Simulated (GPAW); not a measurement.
# AlAs (F-43m) in GPAW: settings compared, part 2 of 2

GPAW 26.7.0. Earlier steps stand in the parts before.

## 4. Dielectric tensor, PBEsol

File run.py:

```python
import numpy as np
from ase import Atoms
from ase.dft.bandgap import bandgap
from ase.io import write
from gpaw import GPAW, PW, setup_paths
from gpaw.response.df import DielectricFunction

setup_paths.insert(0, '.')

atoms = Atoms(['As', 'Al'],
              cell=[[0.0, 2.8304, 2.8304],
                    [2.8304, 0.0, 2.8304],
                    [2.8304, 2.8304, 0.0]],
              scaled_positions=[[0.75, 0.75, 0.75],
                                [0.0, 0.0, 0.0]],
              pbc=True)

calc = GPAW(mode=PW(400),
            xc='PBEsol',
            kpts={'size': (7, 7, 7), 'gamma': True},
            occupations={'name': 'fermi-dirac', 'width': 0.001},
            nbands=11,
            convergence={'density': 1e-06},
            maxiter=150,
            txt='gpaw.txt')
atoms.calc = calc
energy = atoms.get_potential_energy()
calc.write('gs.gpw')
write('result.traj', atoms)
print(f'Energy: {energy:.6f} eV')
print('Fermi level:', round(calc.get_fermi_level(), 4), 'eV')
print(f'Gap: {bandgap(calc)[0]:.4f} eV, direct: {bandgap(calc, direct=True)[0]:.4f} eV')

for size in [(20, 20, 20)]:
    name = 'x'.join(str(n) for n in size)
    dense = calc.fixed_density(kpts={'size': size, 'gamma': True},
                               nbands=30, convergence={'bands': 24, 'eigenstates': 1e-7},
                               update_fermi_level=True, txt=f'dense-{name}.txt')
    dense.write(f'{name}.gpw', mode='all')
    df = DielectricFunction(f'{name}.gpw', frequencies=np.array([0.0]), hilbert=False, eta=0.001,
                            ecut=80, nbands=24, intraband=False, txt=f'df-{name}.txt')
    for xc in ['RPA']:
        for direction in ['x', 'y', 'z', [0, 1, 1], [1, 0, 1], [1, 1, 0]]:
            e0, e = df.get_macroscopic_dielectric_constant(xc=xc, direction=direction)
            print(f'{name} {xc} {direction}: {e0:.4f} without, {e:.4f} with local fields')
```

Potentials or basis: PAW data sets generated in the run's folder for this functional, pw.

Run with:

```
$ gpaw-setup -f PBEsol Al As
$ OMP_NUM_THREADS=1 python run.py
```

gpaw.txt:

```text
__  _  _
 | _ |_)|_||  |
 |__||  | ||/\| - 26.7.0

Input parameters:
  mode=PW(ecut=400.0),
  convergence={'density': 1e-06},
  kpts=MonkhorstPack(size=(7, 7, 7), gamma=True),
  maxiter=150,
  nbands=11,
  occupations=Occupations(name='fermi-dirac', width=0.001),
  xc=XC(name='PBEsol')

Diagonalizing LCAO Hamiltonian
Converting LCAO to pw mode

                    As

       Al

Atoms  # Å, Bohr magnetons
|   | symbol |        x |        y |        z |    initial magnetic moments |
|---|--------|----------|----------|----------|-----------------------------|
| 0 |     As | 4.245600 | 4.245600 | 4.245600 | ( 0.0000,  0.0000,  0.0000) |
| 1 |     Al | 0.000000 | 0.000000 | 0.000000 | ( 0.0000,  0.0000,  0.0000) |

Unit cell  # Å
| periodic |        x |        y |        z |  lengths |    angles |
|----------|----------|----------|----------|----------|-----------|
|      yes | 0.000000 | 2.830400 | 2.830400 | 4.002790 | 60.000000 |
|      yes | 2.830400 | 0.000000 | 2.830400 | 4.002790 | 60.000000 |
|      yes | 2.830400 | 2.830400 | 0.000000 | 4.002790 | 60.000000 |

Number of symmetries: 24
Symmetry operations  # r_c * U_cc + t_c -> r_c
|    | kind |            matrix            |
|----|------|------------------------------|
|  0 |  E   |  1, 0, 0,  0, 1, 0,  0, 0, 1 |
|  1 |  σ   |  1, 0, 0,  0, 0, 1,  0, 1, 0 |
|  2 |  σ   |  1, 0,-1,  0, 1,-1,  0, 0,-1 |
|  3 |  C3  |  1, 0,-1,  0, 0,-1,  0, 1,-1 |
|  4 |  C3  |  1,-1, 0,  0,-1, 1,  0,-1, 0 |
|  5 |  σ   |  1,-1, 0,  0,-1, 0,  0,-1, 1 |
|  6 |  σ   |  0, 1, 0,  1, 0, 0,  0, 0, 1 |
|  7 |  C3  |  0, 1, 0,  0, 0, 1,  1, 0, 0 |
|  8 |  C2  |  0, 1,-1,  1, 0,-1,  0, 0,-1 |
|  9 |  S4  |  0, 1,-1,  0, 0,-1,  1, 0,-1 |
| 10 |  C3  |  0, 0, 1,  1, 0, 0,  0, 1, 0 |
| 11 |  σ   |  0, 0, 1,  0, 1, 0,  1, 0, 0 |
| 12 |  S4  |  0, 0,-1,  1, 0,-1,  0, 1,-1 |
| 13 |  C3  |  0, 0,-1,  0, 1,-1,  1, 0,-1 |
| 14 |  S4  |  0,-1, 1,  1,-1, 0,  0,-1, 0 |
| 15 |  C2  |  0,-1, 1,  0,-1, 0,  1,-1, 0 |
| 16 |  C3  |  0,-1, 0,  1,-1, 0,  0,-1, 1 |
| 17 |  S4  |  0,-1, 0,  0,-1, 1,  1,-1, 0 |
| 18 |  S4  | -1, 1, 0, -1, 0, 1, -1, 0, 0 |
| 19 |  C3  | -1, 1, 0, -1, 0, 0, -1, 0, 1 |
| 20 |  C3  | -1, 0, 1, -1, 1, 0, -1, 0, 0 |
| 21 |  S4  | -1, 0, 1, -1, 0, 0, -1, 1, 0 |
| 22 |  σ   | -1, 0, 0, -1, 1, 0, -1, 0, 1 |
| 23 |  C2  | -1, 0, 0, -1, 0, 1, -1, 1, 0 |

BZ-sampling:
  Number of BZ points: 343
  Number of IBZ points: 20

  Monkhorst-Pack size: [7, 7, 7]
  Monkhorst-Pack shift: [0, 0, 0]

K-points  # in reciprocal-cell coordinates
|     |                                coordinates |     weight |
|-----|--------------------------------------------|------------|
|   0 | (  0.00000000,   0.00000000,   0.00000000) | 0.00291545 |
|   1 | (  0.14285714,   0.14285714,   0.00000000) | 0.01749271 |
|   2 | (  0.14285714,   0.14285714,   0.14285714) | 0.02332362 |
|   3 | (  0.28571429,   0.14285714,   0.14285714) | 0.03498542 |
|   4 | (  0.28571429,   0.28571429,   0.00000000) | 0.01749271 |
|   5 | (  0.28571429,   0.28571429,   0.14285714) | 0.06997085 |
|   6 | (  0.28571429,   0.28571429,   0.28571429) | 0.02332362 |
|   7 | (  0.42857143,  -0.28571429,  -0.28571429) | 0.03498542 |
|   8 | (  0.42857143,   0.28571429,  -0.42857143) | 0.13994169 |
|   9 | (  0.42857143,   0.28571429,  -0.28571429) | 0.06997085 |
| ... |                                            |            |
|  19 | (  0.42857143,   0.42857143,   0.42857143) | 0.02332362 |

Plane wave coefficients: 869
Cutoff: 400.0 eV

Spin-components: 1 (collinear spins)
Bands:           11
Projectors:      10
Spin-degeneracy: 2
Datatype:        complex128

Parallelization:
  kpt:    1
  domain: 1
  band:   1

Density:
  Valence electrons: 8.0
  Components: 1
  Grid points: [20 20 20]
  Charge: 0.0  # |e|

Potential:
  Grid points: [20 20 20]

species:
  As:
    name:    Arsenic
    Z:       33.0
    valence: 5
    core:    28
    charge:  0.0  # [|e|]
    compensation charges:
      type: gauss
      rc: 0.33  # [Å]
      lmax: 2
    cutoffs:
      filter: 1.87  # [Å]
      core: 2.96  # [Å]
    projectors
    | kind |    occ | energy [eV] | rcut [Å] |
    |------|--------|-------------|----------|
    |   4s |  2.000 |     -14.495 |    1.058 |
    |   4p |  3.000 |      -5.197 |    1.058 |
    |    s |        |      12.716 |    1.058 |
    |    p |        |      22.014 |    1.058 |
    |    d |        |       0.000 |    1.058 |

    Using partial waves for As as LCAO basis

  Al:
    name:    Aluminium
    Z:       13.0
    valence: 3
    core:    10
    charge:  0.0  # [|e|]
    compensation charges:
      type: gauss
      rc: 0.34  # [Å]
      lmax: 2
    cutoffs:
      filter: 1.91  # [Å]
      core: 2.36  # [Å]
    projectors
    | kind |    occ | energy [eV] | rcut [Å] |
    |------|--------|-------------|----------|
    |   3s |  2.000 |      -7.715 |    1.085 |
    |   3p |  1.000 |      -2.689 |    1.085 |
    |    s |        |      19.497 |    1.085 |
    |    p |        |      24.522 |    1.085 |
    |    d |        |       0.000 |    1.085 |

    Using partial waves for Al as LCAO basis

Reference energy: -68049.570806  # eV

eigensolver:
  PPCG
  Converge bands: occupied
  niter=2

density mixing:
  MSR1-Mixer
  Pratt-step length: 0.05
  Maximum mixing coefficient: 0.75
  Old densities: 10
  SVD Regularization: 0.005
  Good broyden scale: 1.0
  Trust region scale: 1.0
  Backstep threshold: 4.0
  History deletion threshold: 6.0
  Fourier metric: weight=20.0, sigma=0.015

occupation numbers:
  Fermi-Dirac:
    width: 0.0010  # eV

poisson solver:
  ecut: 3200.0  # eV

xc functional:
  name: PBEsol with 2 nearest neighbor stencil

convergence criteria:
- Maximum integral of absolute [dens]ity change: 1e-06 electrons / valence electron
- Maximum [total energy] change in last 3 cyles: 0.0005 eV / valence electron
- Maximum integral of absolute [eigenst]ate change: 4e-08 eV^2 / valence electron
maximum number of iterations: 150

SCF iterations
|iter     | |      energy | eigst |  dens |
|---------|-|-------------|-------|-------|
|iter:   1| |  -10.201257 | -0.45 |       |
|iter:   2| |  -10.174140 | -2.68 | -0.83 |
|iter:   3| |  -10.043516 | -2.09 | -0.86 |
|iter:   4| |  -10.041935 | -3.53 | -1.49 |
|iter:   5| |  -10.041836c| -4.65 | -2.06 |
|iter:   6| |  -10.041834c| -6.18 | -2.87 |
|iter:   7| |  -10.041834c| -7.82c| -3.80 |
|iter:   8| |  -10.041834c| -8.61c| -4.20 |
|iter:   9| |  -10.041834c| -9.49c| -5.35 |
|iter:  10| |  -10.041834c|-10.01c| -5.83 |
|iter:  11| |  -10.041834c|-11.03c| -6.96c|

Converged in 11 steps
Energy contributions relative to reference atoms: (reference = -68049.570806)

Energy contributions:
  Kinetic:          19.070751
  Coulomb:         -17.010887
  Zero:             -0.018732
  External:          0.000000
  Xc:              -12.082966
  Entropy:          -0.000000
  Spinorbit:         0.000000
  ----------------------------
  Free energy:     -10.041834
  Extrapolated:    -10.041834

dipole moment: (-6.357684, -6.357684, -6.357684)  # |e|*Ang

Fermi level: 4.995
Eigenvalues  # (at kpt = [0.000, 0.000, 0.000])
| band index |      eig [eV] | occ [0-2] |
|------------|---------------|-----------|
|          0 |        -7.666 |     2.000 |
|          1 |         4.218 |     2.000 |
|          2 |         4.218 |     2.000 |
|          3 |         4.218 |     2.000 |
|          4 |         6.194 |     0.000 |
|          5 |         8.483 |     0.000 |
|          6 |         8.483 |     0.000 |
|          7 |         8.483 |     0.000 |
|          8 |        12.967 |     0.000 |
|          9 |        13.239 |     0.000 |
|         10 |        13.239 |     0.000 |

Gap: 1.433 eV
Transition (v -> c):
  (s=0, k=0, n=3, [0.00, 0.00, 0.00]) -> (s=0, k=16, n=4, [0.43, 0.43, 0.00])
Direct/indirect transitions are different
Direct gap: 1.975 eV
Transition at: (s=0, k=0, n=3, [0.00, 0.00, 0.00])
# Writing to gs.gpw (mode='')
```

What came out:

| Quantity | Value |
| --- | --- |
| Free energy | -10.0418 eV |
| Band gap on the k mesh | 1.43 eV, indirect (least direct gap 1.98 eV) |
| Electronic dielectric tensor (diagonal) | 8.78 |

Electronic dielectric tensor:
```
8.78 0.00 0.00
0.00 8.78 0.00
0.00 0.00 8.78
```

Caveat: the long-wavelength limit can be off by a per cent or two.

## 5. Summary

| level | potentials or basis | gap on the mesh (eV) |
| --- | --- | --- |
| LDA | the program's PAW data sets (release 1.2.1) made for this functional, pw | 1.45 |
| AM05 | PAW data sets generated in the run's folder for this functional, pw | 1.50 |
| PBEsol | PAW data sets generated in the run's folder for this functional, pw | 1.43 |

Alike in all rows: task dielectric tensor; no spin polarisation; cell as given; k mesh 7 × 7 × 7; cutoff (eV) 400; smearing fermi-dirac 0.001 eV.

Caveats: the long-wavelength limit can be off by a per cent or two.

Absolute energies hang on the potentials; compare differences alone.

## 6. How close it comes

Step 2. Against the measured high-frequency dielectric constant of AlAs, 8.16 (a printed reference work, textbook), the calculated 8.89 is off by +9.0 %.

Step 3. Measured high-frequency dielectric constant of AlAs: 8.16 (a printed reference work, textbook). This calculation gives 8.61 (+5.6 %).

Step 4. A measured high-frequency dielectric constant of AlAs is 8.16 (a printed reference work, textbook); the calculated 8.78 misses it by +7.6 %.
